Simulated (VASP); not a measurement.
# K (Fm-3m) in VASP: further runs, part 2 of 2

VASP 6.6.1. The steps go on from the part before.

## (6) Relaxation of cell and atoms, PBEsol

INCAR

```
ALGO = Fast ; EDIFF = 1E-7
EDIFFG = -0.005 ; ENCUT = 600
GGA = PS ; IBRION = 2
ISIF = 3 ; ISMEAR = 0
LASPH = T ; LCHARG = F
LREAL = F ; LWAVE = F
NELM = 100 ; NSW = 100
PREC = Accurate ; SIGMA = 0.1
```

KPOINTS

```
k-points
0
Gamma
  12 12 12
```

POSCAR

```
K
1.0
    0.0000000000      3.2896323672      3.2896323672
    3.2896323672      0.0000000000      3.2896323672
    3.2896323672      3.2896323672      0.0000000000
K
1
Direct
    0.0000000000      0.0000000000      0.0000000000
```

Potentials or basis: VASP PAW PBE potentials, release 64 (K_sv).

The run is started by

```sh
> cat potpaw_PBE.64/K_sv/POTCAR > POTCAR
> mpirun -np 1 vasp_std > vasp.out
```

OUTCAR:

```text
EDIFF = 1E-7
   EDIFFG = -0.005
   ENCUT = 600
   GGA = PS
   IBRION = 2
   ISIF = 3
   ISMEAR = 0
   LASPH = T
   LREAL = F
   NELM = 100
   NSW = 100
   PREC = Accurate

 ion  position               nearest neighbor table
   1  0.000  0.000  0.000-

  LATTYP: Found a face centered cubic cell.
 ALAT       =     6.5792647344

  Lattice vectors:

 A1 = (   0.0000000000,   3.2896323672,   3.2896323672)
 A2 = (   3.2896323672,   0.0000000000,   3.2896323672)
 A3 = (   3.2896323672,   3.2896323672,   0.0000000000)

Analysis of symmetry for initial positions (statically):
=====================================================================
 Subroutine PRICEL returns:
 Original cell was already a primitive cell.

 Routine SETGRP: Setting up the symmetry group for a
 face centered cubic supercell.

 Subroutine GETGRP returns: Found 48 space group operations
 (whereof 48 operations were pure point group operations)
 out of a pool of 48 trial point group operations.

The static configuration has the point symmetry O_h .

Analysis of symmetry for dynamics (positions and initial velocities):
=====================================================================
 Subroutine PRICEL returns:
 Original cell was already a primitive cell.

 Routine SETGRP: Setting up the symmetry group for a
 face centered cubic supercell.

 Subroutine GETGRP returns: Found 48 space group operations
 (whereof 48 operations were pure point group operations)
 out of a pool of 48 trial point group operations.

The dynamic configuration has the point symmetry O_h .

 Subroutine INISYM returns: Found 48 space group operations
 (whereof 48 operations are pure point group operations),
 and found     1 'primitive' translations

----------------------------------------------------------------------------------------

                                     Primitive cell

  volume of cell :      71.1987

  direct lattice vectors                    reciprocal lattice vectors
     0.000000000  3.289632367  3.289632367    -0.151992668  0.151992668  0.151992668
     3.289632367  0.000000000  3.289632367     0.151992668 -0.151992668  0.151992668
     3.289632367  3.289632367  0.000000000     0.151992668  0.151992668 -0.151992668

  length of vectors
     4.652242709  4.652242709  4.652242709     0.263259023  0.263259023  0.263259023

  position of ions in fractional coordinates (direct lattice)
     0.000000000  0.000000000  0.000000000

  ion indices of the primitive-cell ions
   primitive index   ion index
                 1           1

----------------------------------------------------------------------------------------

 KPOINTS: k-points

Automatic generation of k-mesh.
 Grid dimensions read from file:
 generate k-points for:   12   12   12

 Generating k-lattice:

  Cartesian coordinates                     Fractional coordinates (reciprocal lattice)
    -0.012666056  0.012666056  0.012666056     0.083333333  0.000000000  0.000000000
     0.012666056 -0.012666056  0.012666056     0.000000000  0.083333333  0.000000000
     0.012666056  0.012666056 -0.012666056     0.000000000  0.000000000  0.083333333

  Length of vectors
     0.021938252  0.021938252  0.021938252

  Shift w.r.t. Gamma in fractional coordinates (k-lattice)
     0.000000000  0.000000000  0.000000000

 Subroutine IBZKPT returns following result:
 ===========================================

 Found     72 irreducible k-points:

 Following reciprocal coordinates:
            Coordinates               Weight
  0.000000  0.000000  0.000000      1.000000
  0.083333  0.000000  0.000000      8.000000
  0.166667  0.000000  0.000000      8.000000
  0.250000  0.000000  0.000000      8.000000
  0.333333  0.000000  0.000000      8.000000
  0.416667  0.000000  0.000000      8.000000
[... 16 lines left out ...]
  0.500000  0.166667  0.000000     24.000000
 -0.416667  0.166667  0.000000     24.000000
 [... further k-points ...]
   k-points           NKPTS =     72   k-points in BZ     NKDIM =     72   number of bands    NBANDS=      8
   number of dos      NEDOS =    301   number of ions     NIONS =      1
   total plane-waves  NPLWV =  64000
   dimension x,y,z NGX =    40 NGY =   40 NGZ =   40
   dimension x,y,z NGXF=    80 NGYF=   80 NGZF=   80
   ions per type =               1
   NGX,Y,Z   is equivalent  to a cutoff of  14.29, 14.29, 14.29 a.u.
   NGXF,Y,Z  is equivalent  to a cutoff of  28.59, 28.59, 28.59 a.u.
 SYSTEM =  unknown system
   PREC   = accura    normal or accurate (medium, high low for compatibility)
   ISTART =      0    job   : 0-new  1-cont  2-samecut
   ICHARG =      2    charge: 1-file 2-atom 10-const
   ISPIN  =      1    spin polarized calculation?
   LNONCOLLINEAR =      F non collinear calculations
   LSORBIT =      F    spin-orbit coupling
   LASPH  =      T    aspherical Exc in radial PAW
   ENCUT  =  600.0 eV  44.10 Ry    6.64 a.u.   9.29  9.29  9.29*2*pi/ulx,y,z
   NELM   =    100;   NELMIN=  2; NELMDL= -5     # of ELM steps
   EDIFF  = 0.1E-06   stopping-criterion for ELM
   LREAL  =      F    real-space projection
   EDIFFG = -.5E-02   stopping-criterion for IOM
   NSW    =    100    number of steps for IOM
   IBRION =      2    ionic relax: 0-MD 1-quasi-New 2-CG
   NFREE  =      1    steps in history (QN), initial steepest desc. (CG)
   ISIF   =      3    stress and relaxation
   ISYM   =      2    0-nonsym 1-usesym 2-fastsym
   POTIM  = 0.5000    time-step for ionic-motion
   TEBEG  =    0.0;   TEEND  =   0.0 temperature during run
   PSTRESS=    0.0 pullay stress
   NELECT =       9.0000    total number of electrons
   NUPDOWN=      -1.0000    fix difference up-down
   EMIN   =  10.00;   EMAX   =-10.00  energy-range for DOS
   EFERMI =   0.00;   METHOD = LEGACY
   ISMEAR =     0;   SIGMA  =   0.10  broadening in eV -4-tet -1-fermi 0-gaus
   EFERMI_NEDOS =   21; number of points for ismear=-14 and -15
   IALGO  =     68    algorithm
   IMIX   =      4    mixing-type and parameters
     AMIX     =   0.40;   BMIX     =  1.00
     AMIX_MAG =   1.60;   BMIX_MAG =  1.00
  volume/ion in A,a.u.               =      71.20       480.47
  Fermi-wavevector in a.u.,A,eV,Ry     =   0.821609  1.552615  9.184486  0.675041
  Thomas-Fermi vector in A             =   1.932798
   LORBIT       =      0    0 simple, 1 ext, 2 COOP (PROOUT), +10 PAW based schemes
   GGA     = PS    functional components
   LHFCALC =     F    Hartree Fock is set to
   AEXX    =    0.0000 exact exchange contribution
   IVDW    =     0    specifies the selected vdW correction
   LEPSILON=     F    determine dielectric tensor
   LRPA    =     F    only Hartree local field effects (RPA)
 conjugate gradient relaxation of ions
 non-spin polarized calculation
 RMM-DIIS sequential band-by-band and
 Gauss-broadening in eV      SIGMA  =   0.10
  energy-cutoff  :      600.00
  volume of cell :       71.20
 maximum number of plane-waves:      2421
 NGX is ok and might be reduce to    40
   NGX = 19   NGY = 19   NGZ = 19

 number of electron       9.0000000 magnetization

 Free energy of the ion-electron system (eV)
  ---------------------------------------------------
  ext. energy  EPLUGINS =         0.00000000
  ---------------------------------------------------
  free energy    TOTEN  =        -1.13623383 eV

  energy without entropy =       -1.13248297  energy(sigma->0) =       -1.13435840

 E-fermi :  -0.1163     XC(G=0):  -5.7777

 val. band max:       -0.1730343673   @ k =   0.5000   0.2500   0.0833
 cond. band min:      -0.0972431971   @ k =  -0.4167   0.0833   0.0000
 fundamental gap:      0.0757911701
 Fermi energy:        -0.1162782775

 k-point     1 :       0.0000    0.0000    0.0000
  band No.  band energies     occupation
      1     -32.0654      2.00000
      2     -15.5742      2.00000
      3     -15.5742      2.00000
      4     -15.5742      2.00000
      5      -2.3031      2.00000
      6       4.1463      0.00000
      7       4.1463      0.00000
      8       4.1464      0.00000
[... 243 lines left out ...]
 k-point    24 :      -0.4167    0.1667    0.0000
  band No.  band energies     occupation
      1     -32.0605      2.00000
      2     -15.6430      2.00000
      3     -15.5982      2.00000
      4     -15.5874      2.00000
      5       0.3233      0.00000
      6       0.8210      0.00000
      7       3.1097      0.00000
      8       4.1003      0.00000

 [... further k-points ...]

------------------------ aborting loop because EDIFF is reached ----------------------------------------

  FORCE on cell =-STRESS in cart. coord.  units (eV):
  Direction    XX          YY          ZZ          XY          YZ          ZX
  --------------------------------------------------------------------------------------
  -------------------------------------------------------------------------------------
  Total       -0.0025409     -0.0025409     -0.0025409      0.0000000     -0.0000000     -0.0000000
  in kB       -0.0571786     -0.0571786     -0.0571786      0.0000000     -0.0000000     -0.0000000
  external PRESSURE =      -0.0571786 kB  Pullay stress =       0.0000000 kB

 VOLUME and BASIS-vectors are now :
 -----------------------------------------------------------------------------
  energy-cutoff  :      600.00
  volume of cell :       71.20
      direct lattice vectors                 reciprocal lattice vectors
     0.000000000  3.289632367  3.289632367    -0.151992668  0.151992668  0.151992668
     3.289632367  0.000000000  3.289632367     0.151992668 -0.151992668  0.151992668
     3.289632367  3.289632367  0.000000000     0.151992668  0.151992668 -0.151992668

 POSITION                                       TOTAL-FORCE (eV/Angst)
 -----------------------------------------------------------------------------------
      0.00000      0.00000      0.00000         0.000000      0.000000      0.000000
 -----------------------------------------------------------------------------------
    total drift:                               -0.000000      0.000000     -0.000000

  FREE ENERGIE OF THE ION-ELECTRON SYSTEM (eV)
  ---------------------------------------------------
  free  energy   TOTEN  =        -1.1362338260 eV

  energy  without entropy=       -1.1324829744  energy(sigma->0) =       -1.13435840

 reached required accuracy - stopping structural energy minimisation
```

CONTCAR:

```text
K
   1.00000000000000
     0.0000000000000000    3.2896323671999999    3.2896323671999999
     3.2896323671999999    0.0000000000000000    3.2896323671999999
     3.2896323671999999    3.2896323671999999    0.0000000000000000
  K
     1
Direct
     0.0000000000000000    0.0000000000000000    0.0000000000000000

  0.00000000E+00  0.00000000E+00  0.00000000E+00
```

Wall time 40 s (1 thread of Intel Xeon Platinum 8488C (Sapphire Rapids), shared host); peak memory 0.25 GiB.

Results:

| Item | Value |
| --- | --- |
| Free energy | -1.1362 eV |
| Pressure after relaxing | 0.0 GPa |
| Band gap on the k mesh | none (metal or under the smearing width) |

Final structure:
```
K
1.0
     0.00000    3.28963    3.28963
     3.28963    0.00000    3.28963
     3.28963    3.28963    0.00000
K
1
Cartesian
  0.0000 0.0000 0.0000
```

Caveat: the relaxation stopped at its first step, so nothing moved; the PAW data sets were made with another functional, which shifts forces and pressure a little.

## (7) Summary

```csv
task,cell,k mesh,cutoff (eV),gap on the mesh (eV),pressure (GPa)
single point,strained and moved within a subgroup,10 × 9 × 9,520,none,-0.4
single point,strained and moved within a subgroup,10 × 10 × 10,520,none,-0.2
single point,as given,12 × 12 × 12,520,none,0.0
relaxation of cell and atoms,relaxed,12 × 12 × 12,600,none,0.0
```

Alike in all rows: level PBEsol; potentials or basis VASP PAW PBE potentials, release 64 (K_sv); no spin polarisation; smearing gaussian 0.1 eV.

Caveats: the PAW data sets were made with another functional, which shifts forces and pressure a little; the relaxation stopped at its first step, so nothing moved (some runs).

Total energies depend on the potentials used, so only differences within one code and one set of settings carry meaning.
